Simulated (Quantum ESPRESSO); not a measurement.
The system is CuF2.

```
Cu F
1.0
    -1.86640    1.86640    5.96693
     1.86640   -1.86640    5.96693
     1.86640    1.86640   -5.96693
Cu F
1 2
Direct
  0.00000 0.00000 0.00000
  0.00000 0.50000 0.50000
  0.50000 0.00000 0.50000
```

The cell comes from a database or a generator and needn't be the stable form of this composition.

Base run:

```yaml
Program: Quantum ESPRESSO 7.5
Functional: PBEsol
Potentials_or_basis: GBRV 1.5 PBEsol
Cutoff: 762 eV
Density_cutoff: 6095 eV
k_mesh: 10 × 10 × 10
Occupations: fermi-dirac, width 0.05 eV
Spin: no spin polarisation
```

Its results: band gap on the k mesh none (metal or under the smearing width); pressure -1.1 GPa.

**Question.** The run is repeated on the same cell with these changes: functional from PBEsol to LDA; potentials or basis from GBRV 1.5 PBEsol to GBRV 1.5 LDA. What comes out?

**Answer.** Band gap on the k mesh none (metal or under the smearing width); pressure -3.2 GPa.

Caveats: an odd number of electrons without spin polarisation forces a metal; a magnetic or distorted state may lie lower; the run has no spin polarisation; semilocal functionals often make such compounds metallic where correlation or magnetic order opens a gap, which also shifts bond lengths.

Wall times with 3 atoms in the input: LDA band structure, 3.4 min; PBEsol band structure, 3.5 min. They ran on 2 MPI ranks of Arm Neoverse V2. This isn't a like-for-like benchmark. The hosts were shared, so the times are rough.
